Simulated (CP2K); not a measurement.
## SiC (Moissanite 3C) under changes of volume

One of the cells (10.346 Å³/atom); the others are scaled copies at fixed shape and fractional positions:

```
Si C
1.0
     3.08157    0.00000    0.00000
     1.54079    2.66872    0.00000
     1.54079    0.88957    2.51609
Si C
1 1
Direct
  0.00000 0.00000 0.00000
  0.75000 0.75000 0.75000
```

| Item | Value |
| --- | --- |
| Program | CP2K 2026.2 |
| Functional | LDA |
| Potentials or basis | GTH_POTENTIALS Si GTH-PADE-q4, C GTH-PADE-q4; TZVP-MOLOPT-PBE-GTH basis |
| Density cutoff | 6123 eV |
| k mesh | 10 × 10 × 10 |
| Occupations | fermi-dirac, width 0.05 eV |
| Spin | no spin polarisation |

| volume (Å³/atom) | energy over the lowest point (meV/atom) | pressure (GPa) | gap on the mesh (eV) |
| --- | --- | --- | --- |
| 9.725 | 9.83 | 9.0 | 1.46 |
| 9.932 | 1.67 | 3.7 | 1.48 |
| 10.139 | 0.00 | -1.1 | 1.50 |
| 10.346 | 4.20 | -5.4 | 1.52 |
| 10.553 | 13.73 | -9.3 | 1.54 |
| 10.760 | 28.09 | -12.9 | 1.55 |
| 10.967 | ? | ? | ? |

Problem. What does the run at 10.967 Å³/atom give?

Solution. Energy over the lowest point 46.82 meV/atom; pressure -16.1 GPa; gap on the mesh 1.57 eV.

Worked out: A Birch-Murnaghan fit of order 3 (a polynomial in V^(-2/3)) to the other rows has its minimum at 10.09 Å³/atom with B0 = V·E''(V) = 227 GPa and B' = 3.8. It gives 46.83 meV/atom at 10.967 Å³/atom, against the run's 46.82, and -dE/dV = -16.1 GPa, against -16.1. A straight line through the other rows of the gap, of slope 0.919 eV per unit of ln V, extrapolates to 1.57 eV, against the run's 1.57.

Energies are extrapolated to zero smearing.

Caveats: the basis of atomic orbitals isn't converged, which shifts pressures, moduli and gaps.

A mesh can miss the band edges.

Cost: 7 timed runs behind this (LDA single point; inputs of 2 atoms) took 19 to 27 s of wall time each (median 21 s), on 2 threads of AMD EPYC 9R45 (Zen 5). Launch command: `OMP_NUM_THREADS=2 cp2k.psmp -i sic_eos.inp -o sic_eos.out`. The hosts were shared, so the times are rough.
